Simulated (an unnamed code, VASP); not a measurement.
**Two plane-wave programs on GeSe**

```
CELL_PARAMETERS angstrom
0.00000 2.79255 2.79255
2.79255 0.00000 2.79255
2.79255 2.79255 0.00000
ATOMIC_POSITIONS crystal
Ge 0.00000 0.00000 0.00000
Se 0.50000 0.50000 0.50000
```

Measurements of this composition are mostly on another form, of space group No. 62.

Alike in both runs: functional PBE; dispersion D3(BJ); k mesh 12 × 12 × 12; occupations gaussian, width 0.01 eV; no spin polarisation.

The unnamed code relaxed the structure, and its values are those at the end. VASP's run is a single point on that final structure, the one shown.

```csv
,VASP,unnamed code
version,VASP 6.6.1,unnamed code
potentials or method,"VASP PAW PBE potentials, release 64 (Ge_d, Se)","scalar-relativistic, plane waves, PAW"
plane-wave cutoff (eV),520,420
valence electrons in the cell,20,30
```

VASP gave:

```
gap on the k mesh at the Fermi level (eV) : 0.20
least direct gap on the mesh (eV)         : 0.20
pressure (GPa)                            : 0.0
```

Question: Estimate the unnamed code's values.

Answer: gap on the k mesh at the Fermi level (eV): 0.19; least direct gap on the mesh (eV): 0.19; pressure (GPa): 0.0.

The functional is the same, so the differences come from potentials, cutoffs and numerics. The two sets of potentials don't hold the same shells in valence. The unnamed code warned: «relaxed_geometry_near_dispersion_switch».

A k mesh can miss the band edges.

Run times:

|  | unnamed code | VASP |
| --- | --- | --- |
| wall time | 14 s | not given |
| run on | 1 thread | 1 core |
| processor | Intel Xeon Platinum 8375C (Ice Lake) | Intel Xeon 6975P-C (Granite Rapids) |
| launch command | `dft run input.yaml --threads 1 --pin off --max-ram 2048MiB --backend cpu --events-out ev --progress --plain --runs-dir out` | `mpirun -np 1 vasp_std > vasp.out` |

Each time is that of a single run on a host shared with other jobs, which can slow it. The unnamed code's time covers its whole relaxation, of 4 steps. The unnamed code was a development build.
